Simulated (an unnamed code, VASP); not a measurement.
# B26P27 (V_B) in two plane-wave programs

Aim: how closely do two programs agree when they are given the same cell, functional and k mesh? The cell is taken from a series of runs on this material, whose earlier steps may have relaxed, scaled, displaced or heated it; both programs get it as it stands.

Main program and level: unnamed code; plane waves, with VASP 6.6.1 beside it; r2SCAN.

### Step 1. The structure

The cell holds 53 atoms: 26 B and 27 P. Its edges and angles: a = 9.479 Å, b = 9.479 Å, c = 9.479 Å, α = 60.0°, β = 60.0°, γ = 60.0°. It derives from BP (BP (F-43m)). Nearest the centre at fractional (0.667, 0.333, 0.667): P46 at 1.92 Å, P40 at 1.92 Å, P38 at 1.93 Å, P37 at 1.94 Å, B3 at 3.13 Å, B18 at 3.13 Å, B5 at 3.13 Å, B25 at 3.14 Å.

As a file:

```xyz
53
Lattice="0.0000 6.7025 6.7025 6.7025 0.0000 6.7025 6.7025 6.7025 0.0000" Properties=species:S:1:pos:R:3 pbc="T T T"
B     0.0036    6.6989    6.6977
B     2.2399    8.9346    6.6974
B     4.4935   11.1478    6.6894
B     2.2378    6.7026    8.9297
B     4.4868    8.9258    8.9201
B     6.7096   11.1621    8.9277
B    11.1712   13.4029   11.1710
B     6.7055    8.9357   11.1670
B     8.9412   11.1709   11.1727
B     6.7047    2.2328    8.9308
B     8.9374    4.4653    8.9287
B    11.1732    6.7011    8.9304
B     8.9274    8.9290    4.4698
B     4.4703    4.4676    4.4623
B     6.7015    6.7046    4.4629
B     4.4677    2.2339    6.6979
B     6.7042    4.4696    6.6974
B     8.9171    6.7224    6.6899
B     6.6986   11.1601    4.4682
B     8.9402    6.7004   11.1644
B     4.4758    8.9311    4.4638
B     8.9295   11.1606    6.6940
B     4.4781    6.7076    6.6898
B     4.4708    4.4672    8.9295
B     6.6958    6.7140    8.9222
B     8.9302    8.9383    8.9269
P     3.3541    3.3568    3.3468
P     5.5868    5.5850    3.3470
P     7.8198    7.8167    3.3453
P     5.5880    3.3502    5.5821
P     7.8174    5.5888    5.5799
P    10.0532    7.8209    5.5819
P     7.8213    3.3488    7.8118
P    10.0560    5.5847    7.8231
P    12.2910    7.8192    7.8122
P     3.3547    5.5851    5.5812
P     5.5934    7.8213    5.5752
P     7.8177   10.0524    5.5852
P     5.5857    5.5877    7.8112
P     7.8089    7.8403    7.8257
P    10.0539   10.0534    7.8140
P     7.8282    5.5850   10.0492
P    10.0569    7.8178   10.0493
P    12.2885   10.0504   10.0477
P     3.3587    7.8166    7.8105
P     5.6121   10.0442    7.8260
P     7.8237   12.2863    7.8144
P     5.5862    7.8165   10.0563
P     7.8251   10.0551   10.0563
P    10.0565   12.2870   10.0500
P     7.8229    7.8186   12.2844
P    10.0620   10.0474   12.2825
P    12.2924   12.2856   12.2836
```

### Step 2. The unnamed code: single point, r2SCAN

The unnamed code runs on its PAW soft_1 files.

A single point takes one fixed geometry, so differences don't come from the geometry; what else differs is listed under the comparison.

input.yaml reads:

```yaml
crystal:
  checkpoint: "../q0_M1.relax.run"
  host: checkpoint
basis:
  ecutwfc: 500
  xc_grid: 2
hamiltonian:
  xc: r2scan
  pseudopotentials: { kind: paw, paw: { folder: soft_1 } }
kpoints:
  mp_grid: { grid: [2, 2, 2], shift: [0.5, 0.5, 0.5] }
magnetization:
  spin_polarized: true
  initial_magnetization: 1
  spin_locking: { lock_magnetization: hard }
scf:
  occupations: { method: fixed }
  max_iter: 80
output:
  forces: true
  eigenvalues: true
  charged_corrections:
    epsilon: 9.31
    static_epsilon: 9.42
    defect_position: [0.666667, 0.333333, 0.666667]
  eigenstates: { localisation: true }
  populations: true
  efg: {}
  band_densities: [{ bands: [v1, v1] }, { bands: [c1, c1] }]
  write_density: true
  write_potential: true
  volumetric_format: npy
  elf: true
checkpoint:
  read: "../q0_M1.relax.run"
  write: "../q0_M1.point.run"
  compress: false
  write_wavefunctions: false
  write_every: 100000
```

The run is started by

```
$ dft run input.yaml --threads 4 --pin off --max-ram 7536MiB --backend cpu --events-out ev --progress --plain --runs-dir out
```

Numbers of over 12 decimals in the logs are rounded to 6 here.

Output:

```text
Warning: This run holds its total moment fixed (magnetization.spin_locking.lock_magnetization: hard) and mixes its density by anderson or broyden (scf.mixing.algorithm, typed or taken by auto). Slabs with a fixed moment have converged under broyden above another state at the same moment, at the default mixing steps and at smaller ones, and under scf.lower_state_search: standard, light or off a state that such a mixer [...]
crystal.checkpoint: the structure is that of <dir>, a `relax` run, at its step 10: its result, under r2scan at a charge of 0 e; 53 atoms read, 0 with a starting moment; crystal.structure_sha256 for this input is
Engine: dft, aarch64-unknown-linux-gnu
Pseudopotentials: kind: paw
Pseudopotential: B, paw, valence charge 3, recommended cutoff 500 eV (meta_gga), soft_1/B.paw
Pseudopotential: P, paw, valence charge 5, recommended cutoff 500 eV (meta_gga), soft_1/P.paw
Functional definition: r2SCAN
  parameter k0 = 0.174
  parameter k1 = 0.065
  parameter a1 = 4.9479
  exchange = r2scan_x(k0 = k0, k1 = k1, a1 = a1)
  correlation = r2scan_c
Crystal: 53 atoms, lattice volume = 602.196 Å³
Basis set: ecut = 500 eV, 15353 PW (Γ), exchange–correlation on 144×144×144 points (8 copies of the dense FFT grid, shifted against one another)
Bands: 160, of which v1, the nominal top of the filled ones, is band 107 counted from 1 (106 counted from 0)
Symmetry: 1 space group operations
Space group: P1 (ITA 1), of the structure as read, at distance tolerance 8.4e-5 Å
Magnetic group: BNS 1.1 (UNI 1), of the structure as read, at distance tolerance 8.4e-5 Å
k-points: 4 of 8 (time reversal used)
Non-local potential: B, projectors of the file, l = 0: 2, l = 1: 2, l = 2: 1
Non-local potential: P, projectors of the file, l = 0: 2, l = 1: 2, l = 2: 1
PAW form: soft (Blöchl's): semilocal exchange-correlation on the pseudo side does not see the compensation charge
PAW frozen core: B, regenerated for the run's functional (the file was generated under x = pbe(κ = 0.804, μ = 0.219515), c = pbe(β = 0.066725))
PAW frozen core: P, regenerated for the run's functional (the file was generated under x = pbe(κ = 0.804, μ = 0.219515), c = pbe(β = 0.066725))
PAW one-centre angular grid: B, 302 points (default); XC on 223 of its mesh's 2233 points in the sphere
PAW one-centre angular grid: P, 302 points (default); XC on 160 Gauss nodes
Initial density: read from a saved state, or passed on in memory by an earlier SCF of this step, an earlier step, the calling program or the single point that the run made first
Stability of the state it starts from, as read at its close in the collinear treatment: not read, because the mixer in use, unlike msr1, does not test its closes by its own steps (another_mixer); its run was given moments
Starting moments: Σ|m| = 1 μB on 53 of 53 sites; this step starts from the density that it was given
Initial wavefunctions: those read from a saved state, or passed on in memory by an earlier step or the calling program
Functional: x = r2scan, c = r2scan; τ floored in thin density (d = 2e-4 eV/Å³)
SCF iter   1: F=—  HF=-24589.240923 eV  |F-HF|=—  |Δ(HF+E_count)|=         —  Δρ=3.90e-7 (↑3.90e-7 ↓3.43e-7)  dr2=2.61e-9  dr2_τ=1.03e-11  dr2_m=5.99e-11  M=1.000 μB ∫|m|=1.094 μB  β_m=1.20  ethr=3.89e-12  ⟨swp⟩=3.5  Hψ=3002  notcnv=0
preconditioner: auto → Resta (q_TF=auto, 2.294 Å⁻¹)  ε∞=4.7  [insulator: Δε(μ)=0.119 eV  Ē_g=11.536 eV  n_scr=112 (ndim 8)  ℏωp=22.1 eV  f_vac=0.000  ε∞_Penn≈4.7]
spin=Collinear: Resta preconditioning applied to the charge; magnetization (m = ρ↑ − ρ↓) channel mixes plain (no charge-response kernel on spin).
SCF iter   2: F=-24589.240923 eV  HF=-24589.240923 eV  |F-HF|=1.13e-9  |Δ(HF+E_count)|=   1.09e-9  Δρ=3.16e-7 (↑3.16e-7 ↓2.77e-7)  dr2=1.80e-9  dr2_τ=5.79e-12  dr2_m=3.93e-11  M=1.000 μB ∫|m|=1.094 μB  ethr=1.23e-12  ⟨swp⟩=8.0  Hψ=5546  notcnv=0
SCF 1 converged in 2 iterations: F = -24589.240923 eV  dr2 = 1.80e-9
  greatest PAW one-centre occupation: 0.791 electrons in one spin orbital (limit 2), on the P atom at site 21 (counted from 0), in its partial waves of l = 0
this state was not tested for a lower state beside it, because the mixer in use, unlike msr1, does not test its closes by its own steps (another_mixer; see scf.mixing.algorithm and scf.lower_state_search)
SCF converged after 2 iterations
Magnetization: 1.0000 μB (107.0000 up, 106.0000 down)
Absolute magnetization: 1.0966 μB (∫|ρ↑−ρ↓|, with the PAW one-centre terms)
[...]
atom  51  P  V_zz =    -0.276634   η = 0.0767   by run symmetry: allowed
            electrostatic potential = -1495.697248 V   contact ρ = 16083.801390 e/Å³   contact ρ_s (e/Å³): all electrons +0.037313, valence +0.035783
  atom  52  B  V_zz =    +0.188209   η = 0.5405   by run symmetry: allowed
            electrostatic potential = -326.565081 V   contact ρ = 485.148168 e/Å³   contact ρ_s (e/Å³): all electrons +0.043099, valence +0.052981
  atom  53  P  V_zz =    -0.273344   η = 0.2477   by run symmetry: allowed
            electrostatic potential = -1495.681532 V   contact ρ = 16083.793636 e/Å³   contact ρ_s (e/Å³): all electrons +0.027065, valence +0.026339
--- Band table (eV; the first three rows and the last of 8) ---
  k-point 0 ↑: bands = [... 103 lower, 9.0347, 9.0557, 9.5466, 10.2717, 10.3910, 11.5394, 11.5503, 11.5725, ... 49 higher]
  k-point 1 ↑: bands = [... 103 lower, 8.3753, 8.8236, 9.0443, 9.7991, 10.1669, 11.4265, 12.3093, 12.4318, ... 49 higher]
  k-point 2 ↑: bands = [... 103 lower, 8.3948, 8.8088, 9.0903, 9.8053, 10.0857, 11.4341, 12.3173, 12.4274, ... 49 higher]
  k-point 3 ↓: bands = [... 103 lower, 8.5128, 8.8416, 9.2201, 10.2773, 10.3598, 11.4566, 12.3363, 12.4424, ... 49 higher]
--- Löwdin populations: 53 sites ---
  site symbol       q [e]    m [muB]
     0      B      3.6712    -0.0001
     1      P      4.2500     0.0145
     2      B      3.6703    -0.0010
     3      P      4.2422     0.0266
     4      B      3.6478    -0.0002
     5      P      4.2541     0.0035
     6      B      3.6709     0.0007
     7      P      4.2571     0.0017
     8      B      3.6555     0.0109
     9      P      4.2544     0.0031
    10      B      3.6675     0.0214
    11      P      4.2538     0.0016
    12      B      3.6730     0.0044
    13      P      4.2578     0.0043
    14      B      3.6717     0.0005
    15      P      4.2592     0.0095
    16      B      3.6713     0.0015
    17      P      4.2574     0.0026
    18      B      3.6699    -0.0011
    19      P      4.2450     0.0359
    20      B      3.6746    -0.0006
    21      P      4.5518     0.3897
    22      B      3.6731    -0.0023
    23      P      4.5075     0.2055
[...]
45      P      4.2539    -0.0014
    46      P      4.2627    -0.0008
    47      B      3.6709     0.0005
    48      P      4.2571     0.0014
    49      B      3.6569     0.0116
    50      P      4.2545     0.0027
    51      B      3.6668     0.0214
    52      P      4.2537     0.0011
  spilling = 0.008646 (of n_electrons = 213.000000)
--- Band densities, each state counted as filled ---
  window                                       electrons  max residual (eV)  cut levels
  bands: [v1, v1]                    1.000000 + 1.000000             1.9e-5           0
  bands: [c1, c1]                    1.000000 + 1.000000             2.1e-5           0
```

Elapsed: 59 s, on 4 threads of Arm Neoverse V1, shared host; peak memory 2.8 GiB.

### Step 3. VASP: single point, r2SCAN

The same cell, functional and mesh now go to VASP, with its own data sets.

Lines of VASP's logs that name or quote its potential files are left out.

INCAR reads:

```
SYSTEM = B26P27
PREC = Accurate
ENCUT = 460
EDIFF = 1E-06
NELM = 200
ISMEAR = 0
SIGMA = 0.01
LREAL = Auto
ALGO = Normal
METAGGA = R2SCAN
LASPH = .TRUE.
NBANDS = 144
ISPIN = 2
MAGMOM = -0 -0 0 0 0.01 0.01 0 0 0 -0 0 -0 0 -0 0.01 -0 -0 -0 0.01 -0 0.01 0.02 0.01 0 0.01 0.01 0.01 0.01 0 0 0 0 0 0 0 0.02 0.13 0.07 0 0.03 0 0.01 0.02 0 0 0.02 0 0 -0 0 0 0 0
LORBIT = 11
LWAVE = .FALSE.
LCHARG = .FALSE.
ISIF = 2
ISYM = 0
NUPDOWN = 1
GGA_COMPAT = .FALSE.
LMIXTAU = .TRUE.
KPAR = 4
```

POSCAR reads:

```
B26P27
1.0
    0.0000000000      6.7024878823      6.7024878823
    6.7024878823      0.0000000000      6.7024878823
    6.7024878823      6.7024878823      0.0000000000
B P
26 27
Direct
    0.9991091727      0.0001821278      0.0003543136
    0.9990354472      0.0002015541      0.3339923071
    0.9954289383      0.0026174281      0.6678023359
    0.9992216997      0.3330793705      0.0007901096
    0.9965818279      0.3342867365      0.3351304143
    0.9981546522      0.3338399455      0.6672146447
    0.9998281844      0.6668606977      0.9998685799
    0.9994201700      0.6666755560      0.3337775409
    0.9998107264      0.6671402453      0.6668690718
    0.3326242032      0.9998335469      0.0005027636
    0.3324558721      0.9996909089      0.3337551166
    0.3325855828      0.9998100478      0.6672098015
    0.3335696479      0.3333210849      0.9986279086
    0.3326802057      0.3330811908      0.3338738655
    0.3331528019      0.3327010813      0.6671577111
    0.3330163984      0.6662952357      0.0002806256
    0.3329211165      0.6663243206      0.3339318375
    0.3353321800      0.6627829499      0.6676325411
    0.6661500959      0.0004987400      0.9989142843
    0.6657722327      0.9999449433      0.3339116524
    0.6653551738      0.0006322361      0.6671526208
    0.6658042242      0.3329326936      0.9993322565
    0.6653704784      0.3327337261      0.3353970854
    0.6658676038      0.6664061363      0.0006326754
    0.6669452534      0.6642334475      0.3347649839
    0.6665471339      0.6653331037      0.6670342026
    0.2498719076      0.2494682776      0.2509585082
    0.2495519041      0.2498190770      0.5837263985
    0.2493270290      0.2497892982      0.9169100023
    0.2494812042      0.5833562930      0.2503619318
    0.2500026626      0.5825064720      0.5838295568
    0.2498721260      0.5829312468      0.9169916313
    0.2491133737      0.9163917050      0.2505265485
    0.2500383027      0.9171487664      0.5831897445
    0.2491922781      0.9163726758      0.9174186788
    0.5827374323      0.2499616102      0.2505556920
    0.5821068486      0.2497068332      0.5848132784
    0.5833535373      0.2499440872      0.9164469900
    0.5828569311      0.5825660315      0.2508161975
    0.5861422676      0.5814458530      0.5836240316
    0.5828818499      0.5829557133      0.9170626612
    0.5823254993      0.9169973771      0.2509518078
    0.5826445781      0.9167010965      0.5837649792
    0.5825871407      0.9165071434      0.9169152757
    0.9152133121      0.2501075466      0.2510042154
    0.9144443955      0.2531832504      0.5841299900
    0.9158478545      0.2500420968      0.9172450924
    0.9165659751      0.5838174472      0.2496386453
    0.9165511516      0.5838281156      0.5836586915
    0.9161167637      0.5833253139      0.9170880944
    0.9160828275      0.9167336279      0.2504331298
    0.9151766309      0.9173479477      0.5838858875
    0.9158354297      0.9168520198      0.9171498868
```

KPOINTS reads:

```
Points of the shifted mesh
8
Reciprocal
 0.2500000000  0.2500000000  0.2500000000 1
 0.2500000000  0.2500000000  0.7500000000 1
 0.2500000000  0.7500000000  0.2500000000 1
 0.2500000000  0.7500000000  0.7500000000 1
 0.7500000000  0.2500000000  0.2500000000 1
 0.7500000000  0.2500000000  0.7500000000 1
 0.7500000000  0.7500000000  0.2500000000 1
 0.7500000000  0.7500000000  0.7500000000 1
```

PAW data sets: B and P (PBE family, release 64).

The run is started by

```
$ mpirun -np 8 vasp_std
```

Output:

```text
[banner, memory and clock lines left out]
running    8 mpi-ranks, on    1 nodes
[...]
|                                                                             |
|           W    W    AA    RRRRR   N    N  II  N    N   GGGG   !!!           |
|           W    W   A  A   R    R  NN   N  II  NN   N  G    G  !!!           |
|           W    W  A    A  R    R  N N  N  II  N N  N  G       !!!           |
|           W WW W  AAAAAA  RRRRR   N  N N  II  N  N N  G  GGG   !            |
|           WW  WW  A    A  R   R   N   NN  II  N   NN  G    G                |
|           W    W  A    A  R    R  N    N  II  N    N   GGGG   !!!           |
|                                                                             |
|     For optimal performance we recommend to set                             |
|       NCORE = 2 up to number-of-cores-per-socket                            |
|     NCORE specifies how many cores store one orbital (NPAR=cpu/NCORE).      |
|     This setting can greatly improve the performance of VASP for DFT.       |
[...]
|                                                                             |
|     You enforced a specific xc type in the INCAR file but a different       |
|     [... a line on the potential file left out ...]
|     I HOPE YOU KNOW WHAT YOU ARE DOING!                                     |
|                                                                             |

 LDA part: xc-table for (None), standard interpolation
 POSCAR, INCAR and KPOINTS ok, starting setup
[...]
entering main loop
       N       E                     dE             d eps       ncg     rms          rms(c)
DAV:   1     0.531792365444E+03    0.53179E+03   -0.90817E+04  4608   0.124E+03
DAV:   2    -0.442478965212E+03   -0.97427E+03   -0.92136E+03  5584   0.225E+02
DAV:   3    -0.505385125374E+03   -0.62906E+02   -0.61880E+02  5696   0.537E+01
DAV:   4    -0.506767833880E+03   -0.13827E+01   -0.13701E+01  5744   0.847E+00
[...]
DAV:  18    -0.455352584283E+03    0.20719E-05   -0.75518E-07  2952   0.295E-03    0.575E-03
DAV:  19    -0.455352589926E+03   -0.56430E-05   -0.26184E-06  3608   0.450E-03    0.170E-03
DAV:  20    -0.455352590318E+03   -0.39227E-06   -0.26666E-07  2688   0.152E-03
   1 F= -.45535259E+03 E0= -.45535259E+03  d E =-.381081E-09  mag=     1.0000
```

Parts of OUTCAR (step 3):

```text
  FREE ENERGIE OF THE ION-ELECTRON SYSTEM (eV)
  ---------------------------------------------------
  free  energy   TOTEN  =      -455.3525903183 eV

  energy  without entropy=     -455.3525903180  energy(sigma->0) =     -455.35259032

 magnetization (x)
# of ion       s       p       d       tot
------------------------------------------
    1        0.000   0.000   0.000   0.000
    2       -0.000   0.000   0.000   0.000
    3        0.001   0.001   0.000   0.002
    4        0.000   0.000   0.000   0.000
    5        0.000   0.001   0.000   0.002
    6        0.002   0.012   0.000   0.014
    7        0.000   0.001   0.000   0.001
    8        0.000   0.000   0.000   0.000
    9        0.000   0.000   0.000   0.001
   10       -0.000  -0.000   0.000  -0.001
   11       -0.000  -0.001   0.000  -0.001
   12       -0.000  -0.001   0.000  -0.001
   13       -0.000  -0.003   0.000  -0.003
[...]
--------------------------------------------------
tot          0.074   0.513   0.000   0.587

[... 1 further part left out ...]
```

The run ends at a pressure of 7.16 GPa, with forces up to 0.17 eV/Å.

### Step 4. Differences

Known differences besides the potentials themselves: VASP starts from the moments at which the unnamed code ended; VASP keeps PBE cores, the unnamed code makes them for the functional; fixed occupations in the unnamed code, narrow Gaussian smearing in VASP; the cutoff is 500 eV in the unnamed code and 460 eV in VASP (PREC = Accurate, projectors in real space); site moments are counted in spheres of each program's own size. Total energies have different zeros and are not compared.

Both answers:

```
                             quantity  unnamed  VASP  difference
total moment, fixed by the input (μB)    1.00  1.00        0.00
                   moment on P37 (μB)    0.13  0.20       -0.07
                   moment on P38 (μB)    0.07  0.09       -0.02
                   moment on P40 (μB)    0.03  0.09       -0.06
```

Forces on 7 of the 53 atoms, those with the largest forces and the largest differences (eV/Å; atoms numbered as in POSCAR):

```
atom        unnamed x, y, z           VASP x, y, z
  B3   0.000, -0.001, 0.007   -0.040, 0.008, 0.056
  B5   0.000, 0.000, -0.001  -0.023, -0.077, 0.011
 B13   -0.002, 0.001, 0.001  -0.062, -0.092, 0.078
 B25  -0.007, 0.004, -0.003   0.049, -0.054, 0.050
 P27    0.002, 0.001, 0.001   0.034, 0.105, -0.048
 P38  -0.001, -0.007, 0.005   -0.069, 0.127, 0.006
 P46  -0.008, 0.008, -0.005   0.046, 0.149, -0.069
```

The forces differ by 29 meV/Å r.m.s., where the r.m.s. force is 0.003 eV/Å in the unnamed code and 0.029 eV/Å in VASP: the atoms lie near their places of rest in the unnamed code, so a percentage would say little (all taken over all components).

### Step 5. What came out

```yaml
r_m_s_force_difference_single_point_r2scan: 29 meV/Å
```

What this shows: The r.m.s. force difference is 29 meV/Å (single point, r2SCAN), beyond the 12 meV/Å picked in this series as the mark of a large difference. What causes the difference of the single point, r2SCAN pair stays open here. How closely two codes agree says nothing of how well the functional describes the real material.

[Lines on the potential files, build, host, timing and source positions are cut from VASP's logs without a mark.]

[Logs are printed without paths, hosts, clocks, repeated set-up lines and the standing remarks that a program may print on its own settings, such as how far it seeks lower states.]

[Hosts, paths, dates, database ids (printed as entryN), source tags and the programs' standing remarks are cut or masked in the printed files.]

[VASP runs that did not converge can be left out without a line of their own.]
